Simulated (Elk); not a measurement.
## LiH: equation of state with PBEsol

Crystal: LiH.

```xyz
2
Lattice="0.0000 2.0368 2.0368 2.0368 0.0000 2.0368 2.0368 2.0368 0.0000" Properties=species:S:1:pos:R:3 pbc="T T T"
Li    0.0000    0.0000    0.0000
H     2.0368    2.0368    2.0368
```

```json
{
  "Program": "Elk 11.2.3 (patched build)",
  "Task": "equation of state",
  "Functional": "PBEsol",
  "Potentials or basis": "APW+lo converged",
  "rgkmax": "10",
  "k mesh": "11 × 11 × 11",
  "Occupations": "fermi-dirac, width 0.05 eV",
  "Spin": "no spin polarisation",
  "Muffin-tin radii": "H 1.4, Li 1.8 bohr",
  "gmaxvr": "20",
  "lmaxapw": "10",
  "lmaxo": "8",
  "nrmtscf": "1.5",
  "nxlo": "2",
  "lorbcnd": "yes",
  "nempty": "8",
  "epspot": "1e-06",
  "epsengy": "1e-05",
  "maxscl": "120",
  "tforce": "yes"
}
```

```yaml
Equilibrium_volume: "7.87 Å³/atom (rough: see the caveat)"
Bulk_modulus: 37 GPa (rough)
```

Energy against volume, from the lowest point:
| volume (Å³/atom) | energy (meV/atom) |
| --- | --- |
| 7.942 | 0.00 |
| 8.111 | 0.73 |
| 8.280 | 2.20 |
| 8.449 | 4.33 |
| 8.618 | 7.08 |
| 8.787 | 10.39 |
| 8.956 | 14.21 |

All runs of the series together: 4.5 min on 4 threads of AMD EPYC 7R43 64-Core Processor (Zen 3), with other jobs on the host.

Caveat: the minimum lies near or beyond the end of the volumes run.
